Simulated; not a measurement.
## How far is PAW off for SrHI?

```yaml
crystal:
  lattice:
    - [4.37100, 0.00000, 0.00000]
    - [0.00000, 4.37100, 0.00000]
    - [0.00000, 0.00000, 8.45000]
  atoms:
    - { symbol: Sr, position: [0.00000, 0.50000, 0.20000] }
    - { symbol: Sr, position: [0.50000, 0.00000, 0.80000] }
    - { symbol: H, position: [0.00000, 0.00000, 0.00000] }
    - { symbol: H, position: [0.50000, 0.50000, 0.00000] }
    - { symbol: I, position: [0.00000, 0.50000, 0.70000] }
    - { symbol: I, position: [0.50000, 0.00000, 0.30000] }
```

Atom numbers follow the list: Sr1, Sr2, H3, H4, I5, I6.

Conventional cell: a = 4.371 Å, b = 4.371 Å, c = 8.450 Å, α = 90.00°, β = 90.00°, γ = 90.00°. Sr (atom 1) has 4 H at 2.76 Å as nearest neighbours. H (atom 3) is surrounded by 4 Sr at 2.76 Å and 4 H at 3.09 Å. Around I (atom 5) lie 4 Sr at 3.20 Å and 4 H at 3.35 Å.

The geometry is COD entry 9009184, unchecked; take it as a test cell.

Spin–orbit coupling is left out, though it moves levels of the heavy atoms by tenths of an eV or more.

Methods: DFT, PBE, PAW with the program's default frozen-core files, scalar-relativistic; DFT, PBE, all-electron PAW with datasets made for the crystal, scalar-relativistic; DFT, PBE, all-electron LAPW, scalar-relativistic.

For PAW: a Γ-centred 5×5×3 k mesh, Fermi–Dirac smearing of 0.02 eV, cutoff 420 eV, no spin polarisation. The crystal-made all-electron datasets (AE datasets) take a cutoff of 220 eV at this cell. LAPW targets a basis error of 1 meV/atom. The runs share mesh, smearing and spin set-up. Plane-wave (PAW) pressures include the program's estimate of the Pulay term.

Stress and pressure are positive in compression.

Levels count from the top of the valence band.

```
                      quantity     PAW  AE datasets    LAPW
                pressure (GPa)    1.23         1.24    1.24
               stress xx (GPa)    2.70         2.70    2.70
               stress zz (GPa)   -1.69        -1.69   -1.69
        force on Sr1, z (eV/Å)  -1.763       -1.762  -1.763
         force on I5, z (eV/Å)  -1.096       -1.095  -1.095
                 band gap (eV)   2.213        2.214   2.214
highest filled level at R (eV)  -0.396       -0.395  -0.395
  lowest empty level at R (eV)   4.149        4.149   4.149
highest filled level at Γ (eV)  -0.204       -0.203  -0.203
  lowest empty level at Γ (eV)   2.421        2.422   2.422
highest filled level at Z (eV)   0.000        0.000   0.000
  lowest empty level at Z (eV)   2.213        2.214   2.214
```

PAW's pressure differs from the LAPW value by about 0.01 GPa or less. Datasets made for the crystal and LAPW share parts of one code, so their agreement isn't an independent check.

Time and hardware: 3 timed runs behind this (inputs of 6 atoms) took 19 to 46 s of wall time each, on 2 threads (processor not recorded). The program was a development build.
